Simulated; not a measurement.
This input for CrAgSe2 was spoiled on purpose:

```yaml
crystal:
  lattice:
    - [1.877044201299, 1.083711974901, 7.0276515963]
    - [-1.877044201299, 1.083711974901, 7.0276515963]
    - [0.0, -2.167423949801, 7.0276515963]
  atoms:
    - { symbol: Cr, position: [-0.0045684627, -0.0045684627, -0.0045684627], spin: 3.0 }
    - { symbol: Ag, position: [0.1459300854, 0.1459300854, 0.1459300854] }
    - { symbol: Se, position: [0.2669263424, 0.2669263424, 0.2669263424] }
    - { symbol: Se, position: [0.728712035, 0.728712035, 0.728712035] }
basis:
  ecutwfc: 420
  ecutrho_ratio: 4
kpoints:
  mp_grid: { grid: [10, 10, 10] }
hamiltonian:
  xc: pbe
  hubbard: { sites: [{ species: Cr, l: d, u_eff: 20.0 }] }
scf:
  occupations: { method: gaussian, width: 0.05 }
  max_iter: 50
output:
  forces: true
  stress: true
magnetization:
  spin_polarized: true
```

Launched as:
```sh
dft run input.yaml --threads 4 --pin off --max-ram 7168MiB --backend cpu --events-out ev --progress --plain --runs-dir out
```

Question: What is wrong with it?

Answer: An enormous U. Against the sound input: hamiltonian.hubbard: {"sites": [{"species": "Cr", "l": "d", "u_eff": 20.0}]} (the cap on iterations is only a precaution).

What the program printed:

SCF trace (energy estimate counted from the last row):
```
iteration  ΔE (eV)  density residual (eV)  M (μB)
        1    2.007                 9.03e0   3.841
        2    1.245                 3.94e0   3.397
        3    0.792                8.86e-1   3.081
        4    0.438                1.85e-1   3.040
        5    0.219                4.04e-2   3.055
        6    0.124                9.57e-3   3.066
        7    0.064                3.35e-3   3.079
        8    0.033                1.01e-3   3.085
        9    0.018                2.08e-4   3.090
       10    0.009                1.99e-4   3.094
       11  1.2e-05                5.73e-5   3.101
        …        …                      …       …
       14    0.000                1.61e-6   3.102
       15    0.000                6.16e-7   3.102
       16    0.000                8.24e-8   3.102
       17    0.000                9.87e-9   3.102
```

```
SCF 1 converged in 17 iterations: F = -21901.409854 eV  dr2 = 9.87e-9
SCF converged after 17 iterations
an eigenvalue changed by more than its tolerance at an iteration that met the thresholds in force, so the SCF went on 1 time: the last check found none over its tolerance
Magnetization: 3.1020 μB (34.0510 up, 30.9490 down)
Absolute magnetization: 6.1987 μB (∫|ρ↑−ρ↓|, with the PAW one-centre terms)
Per-site moments (μB) at R_I (Å): [(4.08406, 1.04334), (-0.13550, 1.05227), (-0.54819, 1.04334), (-0.47766, 1.06535)]
Free energy (F): -21901.409854 eV
E sigma→0 (E₀):  -21901.408774 eV
Entropy (-TS):   -0.002160 eV (-0.540 meV/atom)
Fermi energy:    9.822813 eV
--- Forces (eV/Å), atoms counted from 1 ---
  atom   1  Cr     0.00000000     0.00000000    -0.00047718
  atom   2  Ag     0.00000000     0.00000000    -0.05169335
  atom   3  Se     0.00000000     0.00000000    -2.43013930
  atom   4  Se     0.00000000     0.00000000     2.48234066
--- Stress (GPa, compression-positive) ---
       16.038436       0.000000       0.000000
        0.000000      16.038436       0.000000
        0.000000       0.000000      10.672474
  P = ⅓ Tr σ = 14.2498 GPa (142.498 kbar)
```

The run converged all the same; its pressure of 14 GPa shows the fault against the sound run's. It ran for 32 s on 4 threads of Arm Neoverse V2, with other jobs on the host, peak memory 0.98 GiB. The run before the change (PBE, 420 eV, 10×10×10 mesh) gave:

| run | P (GPa) | gap on the mesh (eV) | cell moment (μB) | largest force component (eV/Å) |
| --- | --- | --- | --- | --- |
| sound | 0.0 | 0.36 | 3.00 | 0.002 |
| spoiled | 14.2 | metal | 3.10 | 2.482 |

The two runs also differ in their start: the sound one had the moments 3.12, 0.00, 0.00, 0.00 μB typed, and went on from the state of an earlier run.

The chain of runs began from a cell as deposited in COD, expanded in volume.

Of that run: The run wasn't fully tested for a lower electronic state.
